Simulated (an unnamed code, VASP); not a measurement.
# MgZnO2: VASP beside the unnamed code

Contents of INCAR:

```
SYSTEM = MgZnO2
PREC = Accurate
ENCUT = 520
EDIFF = 1E-6
ISMEAR = 0
SIGMA = 0.05
LREAL = .False.
LASPH = .True.
NELM = 100
ALGO = Fast
ISIF = 2
LWAVE = .False.
LCHARG = .False.
GGA = PE
NBANDS = 21
```

Contents of KPOINTS:

```
regular mesh
0
Gamma
  9 9 6
  0 0 0
```

The input POSCAR:

```
MgZnO2
1.0
    3.3883437428      0.0000000000      0.0000000000
   -1.6941718714      2.9343917580      0.0000000000
    0.0000000000      0.0000000000      5.4695550000
Mg Zn O
1 1 2
Direct
    0.3333333333      0.6666666667      0.4967400000
    0.6666666667      0.3333333333      0.0031840000
    0.3333333333      0.6666666667      0.8827320000
    0.6666666667      0.3333333333      0.3893440000
```

Input for the unnamed code:

```yaml
crystal:
  lattice:
    - [3.3883437428, 0.0, 0.0]
    - [-1.6941718714, 2.934391758, 0.0]
    - [0.0, 0.0, 5.469555]
  atoms:
    - { symbol: Mg, position: [0.3333333333, 0.6666666667, 0.49674] }
    - { symbol: Zn, position: [0.6666666667, 0.3333333333, 0.003184] }
    - { symbol: O, position: [0.3333333333, 0.6666666667, 0.882732] }
    - { symbol: O, position: [0.6666666667, 0.3333333333, 0.389344] }
basis:
  ecutwfc: 420
kpoints:
  mp_grid: { grid: [9, 9, 6] }
hamiltonian:
  xc: pbe
scf:
  occupations: { method: gaussian, width: 0.05 }
output:
  forces: true
  stress: true
  eigenvalues: true
```

Change from the starting cell: strain +0.025 along x and y, +0.050 along z, atoms carried along.

Alike in both runs: task single point; functional PBE; k mesh 9 × 9 × 6; occupations gaussian, width 0.05 eV; no spin polarisation.

```csv
,VASP,unnamed code
version,VASP 6.6.1,unnamed code
potentials or method,"VASP PAW PBE potentials, release 64 (Mg, Zn, O)","scalar-relativistic, plane waves, PAW"
plane-wave cutoff (eV),520,420
valence electrons in the cell,26,34
```

|  | VASP | unnamed code | unnamed code less VASP |
| --- | --- | --- | --- |
| gap on the k mesh at the Fermi level (eV) | 1.44 | 1.46 | +0.018 |
| least direct gap on the mesh (eV) | 1.44 | 1.46 | +0.018 |
| pressure (GPa) | -9.9 | -10.0 | -0.07 |
| largest component of the traceless stress (GPa) | 1.72 | 1.68 | -0.046 |
| rms of the force components (eV/Å) | 0.074 | 0.075 | +0.0006 |

Atom by atom the forces differ by 0.020 eV/Å (rms over components). The functional is the same, so the differences come from potentials, cutoffs and numerics. The two sets of potentials don't hold the same shells in valence.

Caveats: an odd mesh through Γ misses points on the zone boundary, where band edges often lie.
